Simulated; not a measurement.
The system is La3AlN.

```
La Al N
1.0
     5.09752    0.00000    0.00000
     0.00000    5.09752    0.00000
     0.00000    0.00000    5.09752
La Al N
3 1 1
Direct
  0.50000 0.00000 0.50000
  0.00000 0.50000 0.50000
  0.50000 0.50000 0.00000
  0.00000 0.00000 0.00000
  0.50000 0.50000 0.50000
```

The cell comes from a database or a generator and needn't be the stable form of this composition.

* Program: an electronic-structure code
* Task: relaxation of cell and atoms
* Functional: PBE
* Dispersion: D4
* Potentials or basis: built-in PAW
* Cutoff: 420 eV (not typed: the program's choice for these potentials)
* k mesh: 5 × 5 × 5
* Occupations: fermi-dirac, width 0.05 eV
* Spin: no spin polarisation

At the start: volume 26.49 Å³/atom.

**Question.** How do energy, volume and symmetry change on relaxing?

**Answer.** It ends after 4 steps and the volume is 25.77 Å³/atom (-2.7 %); space group Pm-3m (No. 221, to 0.05 Å).

Step by step:
| step | energy change (eV) | largest force (eV/Å) | volume (Å³) |
| --- | --- | --- | --- |
| 1 | 0.0000 | 0.0000 | 132.46 |
| 2 | -0.0221 | 0.0000 | 129.01 |
| 3 | -0.0222 | 0.0000 | 128.87 |
| 4 | -0.0208 | 0.0000 | 128.87 |

Final structure:
```
La Al N
1.0
     5.05106    0.00000    0.00000
     0.00000    5.05106    0.00000
     0.00000    0.00000    5.05106
La Al N
3 1 1
Direct
  0.50000 0.00000 0.50000
  0.00000 0.50000 0.50000
  0.50000 0.50000 0.00000
  0.00000 0.00000 0.00000
  0.50000 0.50000 0.50000
```

Caveat: the plane-wave basis is chosen anew once the cell has moved, so the energies of steps on either side of that aren't comparable; pairwise dispersion overbinds metals, which lowers pressure and volume.

Timing: the PBE+D4 cell relaxation behind this (5 atoms in its input) needed 16 s of wall time on 2 threads of AMD EPYC 7571, with a peak memory of 0.46 GiB. Command: `dft run input.yaml --threads 2 --pin off --max-ram 5632MiB --backend cpu --events-out ev --progress --plain --runs-dir out`. The host was shared, so the time is rough. The program was a development build.
